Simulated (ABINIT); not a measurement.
Crystal: LuHg.

```
Hg Lu
1.0
     3.60700    0.00000    0.00000
     0.00000    3.60700    0.00000
     0.00000    0.00000    3.60700
Hg Lu
1 1
Cartesian
  0.0000 0.0000 0.0000
  1.8035 1.8035 1.8035
```

```yaml
Program: ABINIT 10.8.3 (patched build)
Task: single point
Functional: PBE
Potentials_or_basis: JTH PAW PBE v2.0
Cutoff: 626 eV
k_mesh: 7 × 7 × 7
Occupations: fermi-dirac, width 0.05 eV
Spin: no spin polarisation
```

On this cell: pressure 2.4 GPa; largest force zero by symmetry; band gap on the k mesh none (metal or under the smearing width).

The same run follows on a disturbed copy (atoms moved at random, drawn with an rms of 0.05 Å):

```
Hg Lu
1.0
     3.60700    0.00000    0.00000
     0.00000    3.60700    0.00000
     0.00000    0.00000    3.60700
Hg Lu
1 1
Direct
  0.98808 0.00397 0.99876
  0.48923 0.50149 0.50080
```

**Question.** What changes?

**Answer.** The energy (extrapolated to zero smearing) moves by +0.1 meV/atom; pressure 2.4 GPa; largest force 0.037 eV/Å; band gap on the k mesh none (metal or under the smearing width).

Forces in eV/Å, atoms in the order of the input:
```
Hg   0.013 -0.027  0.022
Lu  -0.013  0.027 -0.022
```

Time and hardware: of two timed runs behind this (PBE single point; inputs of 2 atoms), the shorter took 44 s of wall time and the longer 5.6 min, on one thread of AMD EPYC 9R14 (Zen 4). Launch command: `abinit run.abi > log 2>&1`. The hosts were shared with other jobs, which can slow a run.
